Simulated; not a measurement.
As:

```xyz
4
Lattice="1.8250 -5.5000 0.0000 1.8250 5.5000 0.0000 0.0000 0.0000 4.4700" Properties=species:S:1:pos:R:3 pbc="T T T"
As    1.8250    1.2100    2.5032
As    1.8250   -4.2900    4.2018
As    1.8250   -1.2100    1.9668
As    1.8250    4.2900    0.2682
```

This isn't the form of As at room conditions, which is rhombohedral.

Base run:

* Program: an electronic-structure code
* Functional: LDA
* Potentials or basis: all-electron LAPW, scalar-relativistic
* Cutoff: 275 eV (chosen from the basis error)
* Basis error allowed: 0.002 eV/atom
* k mesh: 8 × 8 × 6
* Occupations: fermi-dirac, width 0.05 eV
* Spin: no spin polarisation

Its results: pressure -1.9 GPa; largest force 0.192 eV/Å.

Task: The run is repeated on the same cell with these changes: functional from LDA to r2SCAN. What comes out?

Result: Pressure 1.4 GPa; largest force 0.379 eV/Å.

Wall-clock times with 4 atoms in the input: r2SCAN band structure, 1.8 min; LDA band structure, 1.8 min. They ran on 2 threads of Arm Neoverse N1. Each time covers all that its run computed. The hosts were shared, so the times are rough. The program was a development build.
